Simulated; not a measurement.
# CuO (Tenorite) (Cc): reference runs

Reference runs on CuO (Tenorite): the cell as given and a disturbed copy.

Everything below comes from runs of the program. Logs are shortened: lines on timing, memory, paths and dates and some standing lists are left out, and cuts for length are marked.

## Step 1: Starting point

Symmetry: Cc, No. 9, monoclinic system. The conventional cell has a = 4.689 Å, b = 3.427 Å, c = 5.132 Å, α = 90.00°, β = 99.65°, γ = 90.00°. Cu (site symmetry 1) has 4 O at 1.91 to 2.02 Å as nearest neighbours. O (site symmetry 1) is surrounded by 4 Cu at 1.91 to 2.02 Å.

## Step 2: Single point, PBE

input.yaml

```yaml
crystal:
  lattice:
    - [2.34465, -1.7134, 0.0]
    - [2.34465, 1.7134, 0.0]
    - [-0.8605543552, 0.0, 5.0594363927]
  atoms:
    - { symbol: Cu, position: [0.4968, 0.0032, 0.5] }
    - { symbol: Cu, position: [0.0032, 0.4968, 0.0] }
    - { symbol: O, position: [0.4056, 0.5714, 0.7537] }
    - { symbol: O, position: [0.5714, 0.4056, 0.2537] }
hamiltonian:
  xc: pbe
  pseudopotentials: { kind: paw }
kpoints:
  mp_grid: { grid: [10, 10, 5] }
scf:
  occupations: { method: fermi_dirac, width: 0.05 }
output:
  forces: true
  stress: true
  eigenvalues: true
  write_density: true
  write_potential: true
  elf: true
  volumetric_format: npy
```

Potentials or basis: built-in PAW.

Launch:

```console
$ dft run input.yaml --threads 2 --pin off --max-ram 5632MiB --backend cpu --events-out ev --progress --plain --runs-dir out
```

Output:

```text
Warning: RAYON_NUM_THREADS=2 ignored (pool sized by the plan → 2); use --threads N
Engine: dft, x86_64-unknown-linux-gnu
Pseudopotentials: kind: paw
Pseudopotential: Cu, paw, valence charge 19, recommended cutoff 420 eV (normal), Cu.paw
Pseudopotential: O, paw, valence charge 6, recommended cutoff 420 eV (normal), O.paw
Functional definition: PBE
  parameter kappa = 0.804
  parameter beta = 0.06672455060314922
  exchange = pbe_x(kappa = kappa, mu = beta*pi^2/3)
  correlation = pbe_c(beta = beta)
Crystal: 4 atoms, lattice volume = 40.651 Å³
Basis set: ecut = 420 eV, 789 PW (Γ), exchange–correlation on 40×40×72 points (8 copies of the dense FFT grid, shifted against one another)
Bands: 30, of which v1, the nominal top of the filled ones, is band 25 counted from 1 (24 counted from 0)
Symmetry: 2 space group operations
Space group: Cc (ITA 9), of the structure as read, at distance tolerance 3.4e-5 Å
k-points: 141 of 500 (time reversal used)
Non-local potential: Cu, projectors of the file, l = 0: 3, l = 1: 2, l = 2: 3, l = 3: 1
Non-local potential: O, projectors of the file, l = 0: 2, l = 1: 2, l = 2: 1
PAW form: soft (Blöchl's): semilocal exchange-correlation on the pseudo side does not see the compensation charge
PAW one-centre angular grid: Cu, 590 points (default); XC on 64 Gauss nodes
PAW one-centre angular grid: O, 110 points (default); XC on 64 Gauss nodes
Initial density: superposition of atomic densities (neutral atoms: chi_scale 0, normalization atom), corrected by the library's trained network
Initial wavefunctions: pseudopotential atomic-orbital guess
Functional: x = pbe(κ = 0.804, μ = 0.2195149727645171), c = pbe(β = 0.06672455060314922)
SCF iter   1: F=—  HF=-14382.318327 eV  |F-HF|=—  |Δ(HF+E_count)|=         —  Δρ=4.82e-3  dr2=2.33e-3  ethr=1.77e-3  ⟨swp⟩=5.8  Hψ=14717  notcnv=0
preconditioner: auto → Kerker (q_TF=auto, 2.824 Å⁻¹)  [metal: Δε(μ)=0.018 eV  Ē_g=11.228 eV  σ=0.050 eV  W_gap=0.09  n_scr=20 (ndim 8)  ℏωp=34.0 eV  f_vac=0.000  D(μ)=2.34/eV (n_scr^D=26)]
SCF iter   2: F=—  HF=-14382.317999 eV  |F-HF|=—  |Δ(HF+E_count)|=   3.28e-4  Δρ=2.38e-3  dr2=7.08e-4  ethr=4.67e-6  ⟨swp⟩=2.0  Hψ=7716  notcnv=0
SCF iter   3: F=—  HF=-14382.317871 eV  |F-HF|=—  |Δ(HF+E_count)|=   1.28e-4  Δρ=3.75e-4  dr2=4.65e-5  ethr=1.42e-6  ⟨swp⟩=2.7  Hψ=5954  notcnv=0
SCF iter   4: F=—  HF=-14382.317863 eV  |F-HF|=—  |Δ(HF+E_count)|=   8.12e-6  Δρ=1.30e-4  dr2=6.08e-6  ethr=9.30e-8  ⟨swp⟩=2.0  Hψ=6641  notcnv=0
SCF iter   5: F=—  HF=-14382.317864 eV  |F-HF|=—  |Δ(HF+E_count)|=   9.14e-7  Δρ=4.55e-5  dr2=6.20e-7  ethr=1.22e-8  ⟨swp⟩=2.1  Hψ=6601  notcnv=0
SCF iter   6: F=—  HF=-14382.317864 eV  |F-HF|=—  |Δ(HF+E_count)|=   2.20e-7  Δρ=2.92e-5  dr2=2.25e-7  ethr=2.00e-10  ⟨swp⟩=9.0  Hψ=33554  notcnv=0
SCF iter   7: F=-14382.317864 eV  HF=-14382.317864 eV  |F-HF|=9.16e-9  |Δ(HF+E_count)|=   7.58e-8  Δρ=7.94e-6  dr2=1.38e-8  ethr=2.00e-10  ⟨swp⟩=8.2  Hψ=26588  notcnv=0
SCF 1 converged in 7 iterations: F = -14382.317864 eV  dr2 = 1.38e-8
SCF converged after 7 iterations
Free energy (F): -14382.317864 eV
Harris-Foulkes:  -14382.317864 eV  (|F-HF|=9.16e-9)
Internal energy: -14382.298720 eV  (E = F + TS)
E sigma→0 (E₀):  -14382.308292 eV
Entropy (-TS):   -0.019144 eV (-4.786 meV/atom)
Fermi energy:    12.194980 eV
--- Per-component energies (eV) ---
  E_band       = -856.594245
  E_kinetic    = 943.096232
  E_local      = -9675.783805  (includes V_loc(G=0)·N_el)
  E_nonlocal   = 879.213069
  E_hartree    = 4191.719772
  E_xc         = -323.891079
  E_vxc        = -415.793119  (∫ρ·V_xc dr)
  E_paw        = -3639.821002  (= ΣΔE_a)
  E_vpaw       = -970.772857  (= ΣTr[D̂ρ^β])
  E_aug_tail   = 0.005471  (compensation charges beyond the density's cutoff)
  E_ewald      = -6756.837377
  E_smearing   = -0.019144  (= −TS)
  E_closure    = -0.000000  (closes the sum)
  Σ components = -14382.317864   (vs F -14382.317864, Δ=0.00e0)
--- Forces (eV/Å), atoms counted from 1 ---
  atom   1  Cu    -0.62911148    -0.34702354     0.24343303
  atom   2  Cu    -0.62911148     0.34702354     0.24343303
  atom   3  O      0.62911144    -0.30776810    -0.24342890
  atom   4  O      0.62911144     0.30776810    -0.24342890
  max |Σ_I F_I| component: 8.27e-6 eV/Å
--- Stress (GPa, compression-positive) ---
        5.471370       0.000000      -1.737939
        0.000000       6.672780       0.000000
       -1.737937       0.000000       4.945528
  P = ⅓ Tr σ = 5.6966 GPa (56.966 kbar)
--- Band table (eV; the first three rows and the last of 141) ---
  k-point 0: bands = ["-100.3861", "-100.3855", "-57.9196", "-57.9194", "-57.8920", "-57.8830", "-57.4737", "-57.4733", "-7.7610", "-6.4370", "4.0238", "6.6319", "6.9929", "8.8049", "8.8829", "8.9525", "9.1486", "9.4272", "9.5071", "9.6780", "9.8825", "9.9873", "10.0698", "10.5474", "12.4055", "13.1112", "13.8693", "18.1952", "20.3007", "25.4865"]
  k-point 1: bands = ["-100.3860", "-100.3856", "-57.9196", "-57.9194", "-57.8912", "-57.8839", "-57.4737", "-57.4733", "-7.6540", "-6.5887", "4.3977", "6.7161", "7.0126", "8.1767", "8.5683", "8.6408", "9.2236", "9.3852", "9.6719", "9.7419", "9.9381", "10.1178", "10.3586", "10.4503", "12.3740", "12.9642", "14.4034", "17.6290", "21.1441", "25.5237"]
  k-point 2: bands = ["-100.3859", "-100.3857", "-57.9195", "-57.9194", "-57.8889", "-57.8861", "-57.4736", "-57.4734", "-7.3582", "-6.9548", "5.4022", "6.6919", "6.9347", "7.1973", "8.1619", "8.2038", "9.3916", "9.4752", "9.7769", "9.8053", "9.8998", "10.0896", "10.6006", "10.7190", "12.3463", "12.6102", "15.5067", "16.6333", "22.8533", "24.7883"]
  k-point 140: bands = ["-100.3845", "-100.3844", "-57.9332", "-57.9321", "-57.8873", "-57.8856", "-57.4821", "-57.4812", "-6.3689", "-6.2590", "5.3426", "5.8411", "6.5285", "6.5976", "7.0128", "7.3995", "9.3632", "9.6515", "9.9362", "9.9557", "10.4649", "10.4759", "10.8633", "10.9554", "11.5129", "12.1577", "16.8236", "17.9779", "20.8052", "21.4823"]
```

rho_z.tsv:

```text
# z_ang	rho[e/angstrom^3]
# format = dft-planar-average/11
# lattice	2.344650000	-1.713400000	0.000000000
# lattice	2.344650000	1.713400000	0.000000000
# lattice	-0.860554355	0.000000000	5.059436393
# sites	4
# site	29	0.742047822	-0.845734240	2.529718196
# site	29	1.172325000	0.845734240	0.000000000
# site	8	1.642123232	0.284081720	3.813297209
# site	8	2.072400410	-0.284081720	1.283579013
0.000000	3.334751e0
0.142558	2.837684e0
0.285117	1.823413e0
0.427675	1.009253e0
0.570233	6.024990e-1
0.712792	4.874076e-1
[... 28 lines left out ...]
4.846983	1.830504e0
4.989542	2.840646e0
```

v_z.tsv:

```text
# z_ang	v_es[eV]	v_tot[eV]
# format = dft-planar-average/11
# xc	pbe
# density_cutoff_ev	1680
# datasets	Cu=:simpson_from_first_knot:soft	O=:simpson_from_first_knot:soft
# lattice	2.344650000	-1.713400000	0.000000000
# lattice	2.344650000	1.713400000	0.000000000
# lattice	-0.860554355	0.000000000	5.059436393
# sites	4
# site	29	0.742047822	-0.845734240	2.529718196
# site	29	1.172325000	0.845734240	0.000000000
# site	8	1.642123232	0.284081720	3.813297209
# site	8	2.072400410	-0.284081720	1.283579013
0.000000	8.152171e-1	-1.106906e1
0.142558	1.240594e0	-1.051381e1
0.285117	2.522272e0	-8.934525e0
0.427675	4.624789e0	-6.524663e0
0.570233	7.124569e0	-3.866943e0
0.712792	8.600153e0	-2.437948e0
[... 28 lines left out ...]
4.846983	2.496297e0	-9.036001e0
4.989542	1.237412e0	-1.055350e1
```

Run time: 20 s. Hardware: 2 threads of AMD EPYC (Zen 3), shared host; peak memory 0.42 GiB.

What came out:

| Property | Result |
| --- | --- |
| Free energy | -14382.3179 eV |
| Pressure | 5.7 GPa |
| Largest force | 0.759 eV/Å |
| Band gap on the k mesh | none (metal or under the smearing width) |

Forces in eV/Å, atoms in the order of the input:
```
Cu  -0.629 -0.347  0.243
Cu  -0.629  0.347  0.243
O    0.629 -0.308 -0.243
O    0.629  0.308 -0.243
```

Levels at points of the mesh, in eV from the Fermi level:
| k point | band 21 | band 22 | band 23 | band 24 | band 25 | band 26 | band 27 | band 28 | band 29 | band 30 |
| --- | --- | --- | --- | --- | --- | --- | --- | --- | --- | --- |
| (0.00, 0.00, 0.00) | -2.31 | -2.21 | -2.13 | -1.65 | 0.21 | 0.92 | 1.67 | 6.00 | 8.11 | 13.29 |
| (0.00, -0.50, 0.00) | -2.05 | -1.59 | -1.49 | -1.39 | -0.03 | 0.29 | 4.85 | 6.26 | 6.90 | 11.05 |
| (-0.50, -0.50, 0.00) | -2.12 | -2.11 | -1.66 | -1.21 | -0.65 | 1.06 | 3.33 | 7.00 | 8.50 | 9.93 |

Caveat: the pressure holds a Pulay correction of +0.7 GPa for the finite cutoff; the run has no spin polarisation; semilocal functionals often make such compounds metallic where correlation or magnetic order opens a gap, which also shifts bond lengths. With open d or f shells a metallic result of PBE can be an artefact of self-interaction; +U or a hybrid may open a gap.

## Step 3: Single point, PBE (atoms moved at random, drawn with an rms of 0.05 Å)

input.yaml

```yaml
crystal:
  lattice:
    - [2.34465, -1.7134, 0.0]
    - [2.34465, 1.7134, 0.0]
    - [-0.8605543552, 0.0, 5.0594363927]
  atoms:
    - { symbol: Cu, position: [0.505702, -0.009996, 0.495236] }
    - { symbol: Cu, position: [0.011543, 0.501015, -0.002723] }
    - { symbol: O, position: [0.400118, 0.577525, 0.760988] }
    - { symbol: O, position: [0.576347, 0.414077, 0.25814] }
hamiltonian:
  xc: pbe
  pseudopotentials: { kind: paw }
kpoints:
  mp_grid: { grid: [10, 10, 5] }
scf:
  occupations: { method: fermi_dirac, width: 0.05 }
output:
  forces: true
  stress: true
  eigenvalues: true
```

Potentials or basis: built-in PAW.

Launch:

```console
$ dft run input.yaml --threads 2 --pin off --max-ram 5632MiB --backend cpu --events-out ev --progress --plain --runs-dir out
```

Output:

```text
Warning: RAYON_NUM_THREADS=2 ignored (pool sized by the plan → 2); use --threads N
Engine: dft, x86_64-unknown-linux-gnu
Pseudopotentials: kind: paw
Pseudopotential: Cu, paw, valence charge 19, recommended cutoff 420 eV (normal), Cu.paw
Pseudopotential: O, paw, valence charge 6, recommended cutoff 420 eV (normal), O.paw
Functional definition: PBE
  parameter kappa = 0.804
  parameter beta = 0.06672455060314922
  exchange = pbe_x(kappa = kappa, mu = beta*pi^2/3)
  correlation = pbe_c(beta = beta)
Crystal: 4 atoms, lattice volume = 40.651 Å³
Basis set: ecut = 420 eV, 789 PW (Γ), exchange–correlation on 40×40×72 points (8 copies of the dense FFT grid, shifted against one another)
Bands: 30, of which v1, the nominal top of the filled ones, is band 25 counted from 1 (24 counted from 0)
Symmetry: 1 space group operations
Space group: P1 (ITA 1), of the structure as read, at distance tolerance 3.4e-5 Å
k-points: 252 of 500 (time reversal used)
Non-local potential: Cu, projectors of the file, l = 0: 3, l = 1: 2, l = 2: 3, l = 3: 1
[... 21 lines left out ...]
Internal energy: -14382.220993 eV  (E = F + TS)
E sigma→0 (E₀):  -14382.230395 eV
Entropy (-TS):   -0.018805 eV (-4.701 meV/atom)
Fermi energy:    12.186178 eV
--- Per-component energies (eV) ---
  E_band       = -856.924348
  E_kinetic    = 943.249995
  E_local      = -9680.102096  (includes V_loc(G=0)·N_el)
  E_nonlocal   = 879.266401
  E_hartree    = 4193.603055
  E_xc         = -323.922783
  E_vxc        = -415.835462  (∫ρ·V_xc dr)
  E_paw        = -3639.797886  (= ΣΔE_a)
  E_vpaw       = -970.698728  (= ΣTr[D̂ρ^β])
  E_aug_tail   = 0.005365  (compensation charges beyond the density's cutoff)
  E_ewald      = -6754.523044
  E_smearing   = -0.018805  (= −TS)
  E_closure    = -0.000000  (closes the sum)
  Σ components = -14382.239798   (vs F -14382.239798, Δ=0.00e0)
--- Forces (eV/Å), atoms counted from 1 ---
  atom   1  Cu    -0.21195887     0.22804638     0.87702481
  atom   2  Cu    -1.11895486     0.52012460     0.81096587
  atom   3  O      0.90702846    -0.75254387    -1.05155854
  atom   4  O      0.42388541     0.00437062    -0.63642124
  max |Σ_I F_I| component: 1.09e-5 eV/Å
--- Stress (GPa, compression-positive) ---
        6.977848      -0.011856      -2.762680
       -0.011854       6.851274       0.740865
       -2.762679       0.740867       5.763504
  P = ⅓ Tr σ = 6.5309 GPa (65.309 kbar)
--- Band table (eV; the first three rows and the last of 252) ---
  k-point 0: bands = ["-100.4404", "-100.3480", "-57.9874", "-57.9418", "-57.8842", "-57.8420", "-57.5140", "-57.4437", "-7.7666", "-6.4493", "4.0290", "6.5796", "6.9655", "8.5905", "8.7794", "8.9025", "9.1784", "9.3797", "9.7105", "9.7772", "9.8937", "10.0137", "10.1239", "10.5589", "12.3993", "13.1081", "13.8625", "18.1965", "20.2962", "25.4569"]
  k-point 1: bands = ["-100.4405", "-100.3480", "-57.9874", "-57.9417", "-57.8842", "-57.8420", "-57.5140", "-57.4437", "-7.6607", "-6.5993", "4.3979", "6.6554", "6.9876", "8.0691", "8.5128", "8.6188", "9.2322", "9.3853", "9.7318", "9.7877", "9.9408", "10.1494", "10.3754", "10.4915", "12.3715", "12.9653", "14.4010", "17.6307", "21.1352", "25.4917"]
  k-point 2: bands = ["-100.4404", "-100.3480", "-57.9874", "-57.9416", "-57.8842", "-57.8421", "-57.5140", "-57.4437", "-7.3700", "-6.9590", "5.3853", "6.6144", "6.9301", "7.1441", "8.1503", "8.2054", "9.3760", "9.4601", "9.7646", "9.8519", "9.9007", "10.1111", "10.6142", "10.7642", "12.3496", "12.6204", "15.5080", "16.6353", "22.8323", "24.7525"]
  k-point 251: bands = ["-100.4391", "-100.3467", "-57.9997", "-57.9415", "-57.8963", "-57.8423", "-57.5222", "-57.4518", "-6.3933", "-6.2538", "5.3231", "5.8244", "6.5208", "6.5935", "7.0438", "7.4106", "9.3462", "9.6465", "9.8809", "9.9585", "10.4763", "10.4952", "10.8614", "10.9560", "11.4920", "12.1210", "16.8389", "17.9768", "20.7918", "21.4571"]
```

Run time: 24 s. Hardware: 2 threads of AMD EPYC (Zen 3), shared host; peak memory 0.5 GiB.

Results:

| Quantity | Value |
| --- | --- |
| Free energy | -14382.2398 eV |
| Pressure | 6.5 GPa |
| Largest force | 1.579 eV/Å |
| Band gap on the k mesh | none (metal or under the smearing width) |

Forces on the atoms (eV/Å):
```
Cu  -0.212  0.228  0.877
Cu  -1.119  0.520  0.811
O    0.907 -0.753 -1.052
O    0.424  0.004 -0.636
```

Stress tensor (GPa, compression positive):
```
 6.98 -0.01 -2.76
-0.01  6.85  0.74
-2.76  0.74  5.76
```

Levels at points of the mesh, in eV from the Fermi level:
| k point | band 22 | band 23 | band 24 | band 25 | band 26 | band 27 | band 28 | band 29 |
| --- | --- | --- | --- | --- | --- | --- | --- | --- |
| (0.00, 0.00, 0.00) | -2.17 | -2.06 | -1.63 | 0.21 | 0.92 | 1.68 | 6.01 | 8.11 |
| (0.00, -0.50, 0.00) | -1.58 | -1.48 | -1.35 | -0.11 | 0.36 | 4.87 | 6.27 | 6.88 |
| (-0.50, 0.00, 0.00) | -1.57 | -1.48 | -1.37 | 0.00 | 0.27 | 4.92 | 6.28 | 6.91 |
| (-0.50, -0.50, 0.00) | -2.08 | -1.67 | -1.21 | -0.65 | 1.01 | 3.38 | 6.95 | 8.55 |

Caveat: the pressure holds a Pulay correction of +0.7 GPa for the finite cutoff; the run has no spin polarisation; semilocal functionals often make such compounds metallic where correlation or magnetic order opens a gap, which also shifts bond lengths.
